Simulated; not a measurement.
# Will it converge? MgCr2O4

We look at MgCr2O4: an experimental structure (space group Cmcm), with 14 atoms per cell. Sizeable forces remain on the atoms, so the positions aren't those of the computed minimum. Source: COD entry 1552503, which need not be the ambient phase.

```
Mg Cr O
1.0
     1.42554   -4.74465    0.00000
     1.42554    4.74465    0.00000
     0.00000    0.00000    9.67853
Mg Cr O
2 4 8
Direct
  0.89100 0.10900 0.75000
  0.10900 0.89100 0.25000
  0.63300 0.36700 0.57070
  0.36700 0.63300 0.07070
  0.36700 0.63300 0.42930
  0.63300 0.36700 0.92930
  0.00000 0.00000 0.50000
  0.00000 0.00000 0.00000
  0.53710 0.46290 0.75000
  0.46290 0.53710 0.25000
  0.73240 0.26760 0.11340
  0.26760 0.73240 0.61340
  0.26760 0.73240 0.88660
  0.73240 0.26760 0.38660
```

Numbers behind element symbols give the atom's place in this list.

All numbers below come from DFT, r2SCAN, PAW, plane waves, scalar-relativistic (development build ahead of 0.2.0).

| Setting | Value |
| --- | --- |
| Plane-wave cutoff | 500 eV |
| k-point mesh | 4×4×2 (Γ-centred) |
| Occupations | Fermi–Dirac smearing, 0.1 eV |
| Spin | off |

The starting density is a sum of atomic densities corrected by a trained network, so it is already close to self-consistency.

A semilocal functional without U tends to delocalise d and f electrons, and can give a metal where the real compound is an insulator. Spin is off, though the compound may be magnetic.

The mesh is coarse, so energy differences (and at times their sign) aren't converged.

Default run: converged in 11 iterations, with no gap on the k-mesh. The search for lower states is off, and runs that name a mixer don't switch to direct minimisation.

Q: What happens with k-point mesh 2x2x1 (limit 70 iterations)?

A: Converged in 11 iterations: free energy shifted by -5.7 meV/atom, forces change by up to 0.390 eV/Å, pressure -10.6 GPa against -9.7.

Q: Outcome with cutoff 30 eV (limit 70 iterations)?

A: Input refused. inconsistent input (basis.ecutwfc, kpoints): the smallest per-k basis holds n_pw = 44 plane waves (k-point 1, counted from 0 among those solved) but the deck needs at least 63 band(s) per channel, and no run solves more bands than the smallest per-k basis has plane waves [...]

Q: Outcome with Anderson, β 3.0, history 8 (limit 70 iterations)?

A: Input refused. invalid value for `scf.mixing.beta`: must be finite and in (0, 1]; got 3

Q: Outcome with Broyden, β 0.7, preconditioner LDOS (limit 70 iterations)?

A: Converged in 9 iterations: the same free energy.

Q: Rank these settings by the iterations they needed, fewest first.
A. Broyden, β 0.9, history 8, no preconditioner
B. Broyden, β 0.7, preconditioner LDOS
C. Anderson, β 0.2, history 4, no preconditioner
D. default SCF settings

A: B (9), D (11), A (12), C (13).
